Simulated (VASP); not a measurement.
## DyN: single point with PBE

The system is DyN.

```xyz
2
Lattice="0.0000 2.4525 2.4525 2.4525 0.0000 2.4525 2.4525 2.4525 0.0000" Properties=species:S:1:pos:R:3 pbc="T T T"
Dy    0.0000    0.0000    0.0000
N     2.4525    2.4525    2.4525
```

```json
{
  "Program": "VASP 6.6.1",
  "Task": "single point",
  "Functional": "PBE",
  "Potentials or basis": "VASP PAW PBE potentials, release 64 (Dy, N)",
  "Cutoff": "520 eV",
  "k mesh": "9 × 9 × 9",
  "Occupations": "gaussian, width 0.019 eV",
  "Spin": "collinear spin, ferromagnetic start",
  "Starting moments": "[5.0, 0.0] μB",
  "Further INCAR settings": "ALGO = Normal; EDIFF = 1e-07; NBANDS = 24"
}
```

```yaml
Pressure: -1.3 GPa
Band_gap_on_the_k_mesh: none (metal or under the smearing width)
Net_moment: 5.02 μB per cell
Site_moments: Dy +4.84; N +0.04 μB
Valence_electrons_inside_the_program's_atomic_spheres: Dy 17.75; N 3.64
```

Levels at points of the mesh, in eV from the Fermi level:
Spin up:
```
           k point  band 12  band 13  band 14  band 15  band 16  band 17  band 18  band 19
(0.00, 0.00, 0.00)    -3.01    -0.03    -0.03    -0.03     2.84     2.84     2.84     3.34
```
Spin down:
```csv
k point,band 8,band 9,band 10,band 11,band 12,band 13
"(0.00, 0.00, 0.00)",-1.15,0.02,0.02,0.02,0.76,1.71
```

It took 110 s on 1 thread of Intel(R) Xeon(R) 6975P-C (Granite Rapids) (shared host), peak memory 0.21 GiB.

Caveat: the magnetic or orbital state may not be the lowest; spin-orbit coupling is left out, which moves the levels of the heavy elements; without U or exact exchange the f levels are misplaced, which can close gaps and shift moments and volumes. The state reached can hang on the start; a lower one may exist.
